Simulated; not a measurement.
This input for LaIr₃B₂ was spoiled on purpose:

```yaml
crystal:
  lattice:
    - [5.540502360704, 2.886764723662e-11, 0.0]
    - [-2.770251180377, 4.798215794082, 0.0]
    - [0.0, 0.0, 3.1780115817]
  atoms:
    - { symbol: La, position: [0.0, 0.0, 0.0] }
    - { symbol: B, position: [0.3333333333333, 0.6666666666667, 0.0] }
    - { symbol: B, position: [0.6666666666667, 0.3333333333333, 0.0] }
    - { symbol: Ir, position: [0.5, 0.0, 0.5] }
    - { symbol: Ir, position: [0.5, 0.5, 0.5] }
    - { symbol: Ir, position: [0.0, 0.5, 0.5] }
basis:
  ecutwfc: 420
  ecutrho_ratio: 4
kpoints:
  mp_grid: { grid: [6, 6, 10] }
hamiltonian:
  xc: pbe
scf:
  occupations: { method: fermi_dirac, width: 2.0 }
  max_iter: 50
output:
  forces: true
  stress: true
magnetization:
  noncollinear: true
  spin_orbit: true
```

Launched as:
```sh
dft run input.yaml --threads 4 --pin off --max-ram 8192MiB --backend cpu --events-out ev --progress --plain --runs-dir out
```

Task: What is wrong with it?

Result: A smearing of electronvolts. Against the sound input: scf.occupations: {"method": "gaussian", "width": 0.05} → {"method": "fermi_dirac", "width": 2.0} (the cap on iterations is only a precaution).

What the program printed:

```
SCF iter   1: F=—  HF=-42516.861060 eV  |F-HF|=—  |Δ(HF+E_count)|=         —  Δρ=4.31e-1  dr2=3.32e2  dr2_m=0.00e0 (ungated)  |M|=0.00e0 ∫|m|=0.00e0 μB
SCF iter   2: F=—  HF=-42497.758619 eV  |F-HF|=—  |Δ(HF+E_count)|=    1.91e1  Δρ=8.95e-2  dr2=5.48e0  dr2_m=0.00e0 (ungated)  |M|=0.00e0 ∫|m|=0.00e0 μB
SCF iter   3: F=—  HF=-42496.730426 eV  |F-HF|=—  |Δ(HF+E_count)|=    1.03e0  Δρ=6.51e-2  dr2=2.91e0  dr2_m=0.00e0 (ungated)  |M|=0.00e0 ∫|m|=0.00e0 μB
SCF iter   4: F=—  HF=-42496.147303 eV  |F-HF|=—  |Δ(HF+E_count)|=   5.83e-1  Δρ=5.39e-2  dr2=4.90e0  dr2_m=0.00e0 (ungated)  |M|=0.00e0 ∫|m|=0.00e0 μB
SCF iter   5: F=—  HF=-42495.658923 eV  |F-HF|=—  |Δ(HF+E_count)|=   4.88e-1  Δρ=2.26e-2  dr2=9.42e-1  dr2_m=0.00e0 (ungated)  |M|=0.00e0 ∫|m|=0.00e0 μB
SCF iter   6: F=—  HF=-42495.563978 eV  |F-HF|=—  |Δ(HF+E_count)|=   9.49e-2  Δρ=1.14e-2  dr2=2.03e-1  dr2_m=0.00e0 (ungated)  |M|=0.00e0 ∫|m|=0.00e0 μB
SCF iter   7: F=—  HF=-42495.534839 eV  |F-HF|=—  |Δ(HF+E_count)|=   2.91e-2  Δρ=2.67e-3  dr2=1.04e-2  dr2_m=0.00e0 (ungated)  |M|=0.00e0 ∫|m|=0.00e0 μB
SCF iter   8: F=—  HF=-42495.533114 eV  |F-HF|=—  |Δ(HF+E_count)|=   1.73e-3  Δρ=5.00e-4  dr2=3.32e-4  dr2_m=0.00e0 (ungated)  |M|=0.00e0 ∫|m|=0.00e0 μB
SCF iter   9: F=—  HF=-42495.533056 eV  |F-HF|=—  |Δ(HF+E_count)|=   5.79e-5  Δρ=2.69e-5  dr2=7.97e-7  dr2_m=0.00e0 (ungated)  |M|=0.00e0 ∫|m|=0.00e0 μB
SCF iter  10: F=—  HF=-42495.533156 eV  |F-HF|=—  |Δ(HF+E_count)|=   1.00e-4  Δρ=5.58e-6  dr2=4.24e-8  dr2_m=0.00e0 (ungated)  |M|=0.00e0 ∫|m|=0.00e0 μB
SCF iter  11: F=-42495.533156 eV  HF=-42495.533156 eV  |F-HF|=8.55e-9  |Δ(HF+E_count)|=   2.95e-9  Δρ=2.35e-6  dr2=8.51e-9  dr2_m=0.00e0 (ungated)  |M|=0.00e0 ∫|m|=0.00e0 μB
```

```
SCF 1 converged in 11 iterations: F = -42495.533156 eV  dr2 = 8.51e-9
SCF converged after 11 iterations
Magnetization: |M| = 0.0000 μB,  M = (+0.0000, +0.0000, +0.0000) μB
Absolute magnetization: 0.0000 μB (∫|m|)
  site 0: m = (+0.0000, +0.0000, +0.0000) μB, |m| = 0.0000 μB  (R = 1.31 Å)
  site 1: m = (+0.0000, +0.0000, +0.0000) μB, |m| = 0.0000 μB  (R = 0.93 Å)
  site 2: m = (+0.0000, +0.0000, +0.0000) μB, |m| = 0.0000 μB  (R = 0.93 Å)
  site 3: m = (+0.0000, +0.0000, +0.0000) μB, |m| = 0.0000 μB  (R = 0.93 Å)
  site 4: m = (+0.0000, +0.0000, +0.0000) μB, |m| = 0.0000 μB  (R = 0.93 Å)
  site 5: m = (+0.0000, +0.0000, +0.0000) μB, |m| = 0.0000 μB  (R = 0.93 Å)
Free energy (F): -42495.533156 eV
E sigma→0 (E₀):  -42472.229957 eV
Entropy (-TS):   -46.606398 eV (-7767.733 meV/atom)
Fermi energy:    19.724791 eV
--- Forces (eV/Å), atoms counted from 1 ---
  atom   1  La     0.00000000     0.00000000     0.00000000
  atom   2  B      0.00000000     0.00000000     0.00000000
  atom   3  B      0.00000000     0.00000000     0.00000000
  atom   4  Ir     0.00000000     0.00000000     0.00000000
  atom   5  Ir     0.00000000     0.00000000     0.00000000
  atom   6  Ir     0.00000000     0.00000000     0.00000000
--- Stress (GPa, compression-positive) ---
       44.523353       0.000000       0.000000
        0.000000      44.523353       0.000000
        0.000000       0.000000      41.966109
  P = ⅓ Tr σ = 43.6709 GPa (436.709 kbar)
```

The run converged all the same; its pressure of 44 GPa shows the fault against the sound run's. Its energy lies 32 meV/atom from the sound one. Run time: 39 s on 4 threads of Arm Neoverse V1 (shared host), peak memory 1.6 GiB. The run before the change (PBE with spin–orbit coupling, 420 eV, 6×6×10 mesh) gave:

| run | P (GPa) | gap on the mesh (eV) | cell moment (μB) | largest force component (eV/Å) |
| --- | --- | --- | --- | --- |
| sound | 0.0 | metal | 0.00 (no moment typed) | 0.000 |
| spoiled | 43.7 | metal | 0.00 (no moment typed) | 0.000 |

The chain of runs began from a cell as deposited in COD, expanded in volume.
